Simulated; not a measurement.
# Cs4Ca3PrF12 with scf.algorithm, scf.convergence.dr2_threshold changed

Computed with a plane-wave PAW code (scalar-relativistic, PAW set soft_2): PBE+U (Pr 6 eV), collinear spin, 420 eV cutoff, k-mesh 2×2×2 shifted by half a step. These are the settings of the reference run.

Cell:

```
cell
1.0
    -4.5790    4.5790    4.5790
     4.5790   -4.5790    4.5790
     4.5790    4.5790   -4.5790
Cs Pr Ca F
4 1 3 12
Direct
  0.0004 0.0004 0.0009
  0.5003 0.5003 0.0007
  0.5003 0.0005 0.5007
  0.0002 0.5003 0.5007
  0.5003 0.5005 0.5008
  0.0003 0.0004 0.5008
  0.0003 0.5004 0.0008
  0.5003 0.0004 0.0007
  0.5003 0.2633 0.2638
  0.0004 0.7504 0.2508
  0.0002 0.2503 0.7508
  0.5004 0.7376 0.7378
  0.7374 0.5006 0.7379
  0.2502 0.0003 0.7508
  0.2633 0.5004 0.2637
  0.7503 0.0003 0.2507
  0.2633 0.2635 0.5009
  0.7373 0.7375 0.5007
  0.7503 0.2504 0.0008
  0.2504 0.7503 0.0007
```

The cell has the charge +2 over a uniform background. The reference run of this cell is solved again as a single point with these keys changed:

| key | reference run | changed run |
| --- | --- | --- |
| scf.algorithm | not typed | density_mixing |
| scf.convergence.dr2_threshold | not typed | 1e-09 |

**Question.** How does the changed run end?

**Answer.** 

| quantity | reference run | changed run |
| --- | --- | --- |
| energy, changed less reference (meV an atom) | 0 | 0.0 |
| gap on the mesh (eV) | 1.14 | 1.14 |
| moment of the cell (μB) | 1.00 | 1.00 |

The results hardly move, so these settings together matter little here, or the typed value is the one that the program takes anyway. It took 22 iterations.

Caveats: the reference run: bands were filled unevenly over the k points at some point of the run; the reference run: open f or d shells may hold a state above the lowest; a known weakness of the program can leave open 4f or 5f shells on a higher state; a single point, atoms not relaxed again; semilocal functionals make gaps too small and can close them.

Time and hardware: 6 timed runs behind this took 1.6 s to 1.7 min of wall time each (median 7.8 s), on 8 threads of Arm Neoverse V1. Among them: PBE single point (20 atoms), 1.7 s; PBE cell relaxation (5 atoms), 3 s; PBE phonon run, 12 s; PBE+U relaxation (20 atoms), 1.7 min. Launch command: `dft run input.yaml --threads 8 --pin off --max-ram 14336MiB --backend cpu --events-out ev --progress --plain --runs-dir out`. This isn't a like-for-like benchmark. The hosts were shared, so the times are rough. The program was a development build.
